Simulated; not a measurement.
## Sc2Co: levels along high-symmetry lines

```yaml
crystal:
  lattice:
    - [-3.18850, 3.18850, 2.80900]
    - [3.18850, -3.18850, 2.80900]
    - [3.18850, 3.18850, -2.80900]
  atoms:
    - { symbol: Sc, position: [0.67440, 0.17440, 0.84880] }
    - { symbol: Sc, position: [0.17440, 0.32560, 0.50000] }
    - { symbol: Sc, position: [0.32560, 0.82560, 0.15120] }
    - { symbol: Sc, position: [0.82560, 0.67440, 0.50000] }
    - { symbol: Co, position: [0.25000, 0.25000, 0.00000] }
    - { symbol: Co, position: [0.75000, 0.75000, 0.00000] }
```

Atom numbers follow the list: Sc1, Sc2, Sc3, Sc4, Co5, Co6.

The conventional cell has a = 6.377 Å, b = 6.377 Å, c = 5.618 Å, α = 90.00°, β = 90.00°, γ = 90.00°. Sc (atom 1) is surrounded by 4 Co at 2.74 Å and 3 Sc at 3.12 to 3.15 Å. Co (atom 5) has 8 Sc at 2.74 Å and 2 Co at 2.81 Å as nearest neighbours.

The cell is COD entry 1524513, as deposited and not checked against the literature; nothing was relaxed.

These are results of DFT, PBE, all-electron LAPW, scalar-relativistic, not measurements.

Numerical set-up: a Γ-centred 7×7×6 k mesh, Fermi–Dirac smearing of 0.03 eV, basis error target 0.5 meV/atom, spin-polarised from start moments Co5 2, Co6 2 μB (the moments died away, and the run ended non-magnetic); this mesh doesn't keep the crystal's whole symmetry, which leaves small spurious terms.

Points in fractions of the reciprocal vectors of this cell: Γ (0, 0, 0), X (0, 0, 0.5), M (-0.5, 0.5, 0.5), Z (0.444, 0.444, -0.444), Z0 (-0.444, 0.556, 0.444), P (0.25, 0.25, 0.25). The path joins them by straight lines in the order Γ–X–M–Γ–Z–Z0–M–X–P; legs that retrace an earlier one aren't tabulated. Energies are in eV from the Fermi level.

Q: Metal or insulator at this level of theory?

A: No gap opens: metallic or semimetallic.

Q: Tabulate bands 47 to 54, counted from the lowest band of the run, along the path.

A: 
| k (1/Å) | point | band 47 | band 48 | band 49 | band 50 | band 51 | band 52 | band 53 | band 54 |
| --- | --- | --- | --- | --- | --- | --- | --- | --- | --- |
| 0.00 | Γ | -0.80 | -0.54 | -0.10 | -0.10 | 0.11 | 0.56 | 0.56 | 0.72 |
| 0.17 |  | -0.74 | -0.71 | -0.13 | -0.01 | 0.04 | 0.36 | 0.49 | 0.61 |
| 0.35 |  | -0.75 | -0.63 | -0.24 | -0.11 | -0.10 | 0.37 | 0.37 | 0.63 |
| 0.52 |  | -0.73 | -0.64 | -0.43 | -0.36 | -0.10 | 0.28 | 0.54 | 0.57 |
| 0.70 | X | -0.76 | -0.74 | -0.57 | -0.33 | -0.12 | 0.24 | 0.52 | 0.64 |
| 0.87 |  | -0.86 | -0.75 | -0.70 | -0.29 | 0.01 | 0.12 | 0.18 | 0.61 |
| 1.05 |  | -1.31 | -0.73 | -0.66 | -0.52 | -0.16 | 0.09 | 0.10 | 0.46 |
| 1.22 |  | -1.34 | -1.06 | -0.73 | -0.70 | 0.01 | 0.03 | 0.10 | 0.31 |
| 1.39 | M | -1.33 | -1.24 | -0.74 | -0.74 | -0.10 | 0.12 | 0.13 | 0.30 |
| 1.64 |  | -1.27 | -1.07 | -0.69 | -0.67 | -0.06 | 0.05 | 0.18 | 0.32 |
| 1.89 |  | -0.90 | -0.72 | -0.64 | -0.60 | -0.27 | 0.09 | 0.51 | 0.56 |
| 2.13 |  | -0.72 | -0.71 | -0.40 | -0.08 | 0.11 | 0.27 | 0.38 | 0.65 |
| 2.38 | Γ | -0.80 | -0.54 | -0.10 | -0.10 | 0.11 | 0.56 | 0.56 | 0.72 |
| 2.63 |  | -0.93 | -0.55 | -0.43 | -0.30 | -0.30 | 0.03 | 0.18 | 0.18 |
| 2.88 |  | -1.23 | -1.04 | -0.83 | -0.83 | -0.57 | -0.05 | 0.20 | 0.20 |
| 3.12 |  | -1.38 | -1.09 | -0.93 | -0.93 | -0.43 | -0.09 | 0.20 | 0.20 |
| 3.37 | Z | -1.26 | -1.26 | -0.77 | -0.77 | -0.09 | 0.12 | 0.13 | 0.13 |
| 3.70 |  | -1.25 | -1.19 | -0.84 | -0.81 | -0.28 | -0.24 | 0.20 | 0.48 |
| 4.03 |  | -1.39 | -1.39 | -0.87 | -0.86 | -0.07 | -0.07 | 0.50 | 0.50 |
| 4.36 |  | -1.25 | -1.19 | -0.84 | -0.81 | -0.28 | -0.24 | 0.20 | 0.48 |
| 4.69 | Z0 | -1.26 | -1.26 | -0.77 | -0.77 | -0.09 | 0.12 | 0.13 | 0.13 |
| 4.72 |  | -1.29 | -1.25 | -0.75 | -0.75 | -0.09 | 0.13 | 0.13 | 0.19 |
| 4.75 |  | -1.31 | -1.24 | -0.74 | -0.74 | -0.10 | 0.13 | 0.13 | 0.25 |
| 4.78 |  | -1.32 | -1.24 | -0.74 | -0.74 | -0.10 | 0.13 | 0.13 | 0.29 |
| 4.81 | M | -1.33 | -1.24 | -0.74 | -0.74 | -0.10 | 0.12 | 0.13 | 0.30 |
| 5.51 | X | -0.76 | -0.74 | -0.57 | -0.33 | -0.12 | 0.24 | 0.52 | 0.64 |
| 5.65 |  | -0.85 | -0.79 | -0.75 | -0.56 | 0.05 | 0.26 | 0.55 | 0.63 |
| 5.79 |  | -1.10 | -1.07 | -0.92 | -0.85 | 0.19 | 0.31 | 0.62 | 0.64 |
| 5.93 |  | -1.25 | -1.17 | -1.10 | -1.08 | 0.29 | 0.39 | 0.57 | 0.61 |
| 6.07 | P | -1.24 | -1.24 | -1.24 | -1.24 | 0.42 | 0.42 | 0.50 | 0.50 |

The run behind this (6 atoms in its input) took 7.2 min of wall time on 2 threads (processor not recorded). The program was a development build.
